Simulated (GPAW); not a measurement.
ZnS (Wurtzite-2H):

```xyz
4
Lattice="3.8110 0.0000 0.0000 -1.9055 3.3004 0.0000 0.0000 0.0000 6.2340" Properties=species:S:1:pos:R:3 pbc="T T T"
Zn    1.9055    1.1001    3.1170
Zn    0.0000    2.2003    0.0000
S     1.9055    1.1001    5.5171
S     0.0000    2.2003    2.4001
```

```yaml
Program: GPAW 26.7.0
Task: relaxation of cell and atoms
Functional: PBEsol
Dispersion: D3(BJ)
Potentials_or_basis: PAW data sets generated in the run's folder for this functional
Cutoff: 600 eV
Basis: pw
k_mesh: 6 × 6 × 3
Occupations: fermi-dirac, width 0.05 eV
Spin: no spin polarisation
```

At the start: pressure -3.4 GPa; volume 19.60 Å³/atom.

**Question.** Where does the relaxation end?

**Answer.** Over 11 steps the energy falls by 15.4 meV/atom and the volume is 18.70 Å³/atom (-4.6 %); space group P6_3mc (No. 186, to 0.05 Å).

The path:
```
step  energy change (eV)  largest force (eV/Å)  pressure (GPa)  volume (Å³)
   1              0.0000                0.3112           -3.41        78.41
   2             -0.0127                0.2737           -3.14        78.06
   3             -0.0527                0.2218           -0.12        74.97
   4             -0.0579                0.0448           -0.88        75.63
   5             -0.0588                0.0454           -0.69        75.45
   6             -0.0609                0.0015            0.09        74.74
   7             -0.0610                0.0107            0.08        74.74
   8             -0.0610                0.0214            0.06        74.76
   9             -0.0612                0.0278            0.03        74.78
  10             -0.0614                0.0261           -0.01        74.81
  11             -0.0615                0.0134           -0.02        74.82
```

Final structure:
```cif
data_structure
_symmetry_space_group_name_H-M 'P 1'
_symmetry_Int_Tables_number 1
_cell_length_a 3.7467
_cell_length_b 3.7467
_cell_length_c 6.1541
_cell_angle_alpha 90.000
_cell_angle_beta 90.000
_cell_angle_gamma 120.000
_cell_volume 74.82
loop_
_atom_site_label
_atom_site_type_symbol
_atom_site_fract_x
_atom_site_fract_y
_atom_site_fract_z
_atom_site_occupancy
Zn1 Zn 0.66667 0.33333 0.50540 1
Zn2 Zn 0.33333 0.66667 0.00540 1
S1 S 0.66667 0.33333 0.87960 1
S2 S 0.33333 0.66667 0.37960 1
```

Caveat: the real-space grid changes only in steps as the cell moves.

Run time: the PBEsol+D3(BJ) cell relaxation behind this (4 atoms in its input) needed 9.3 min of wall time on one thread of Intel Xeon at 2.5 GHz (Skylake/Cascade Lake). The host was shared with other jobs.
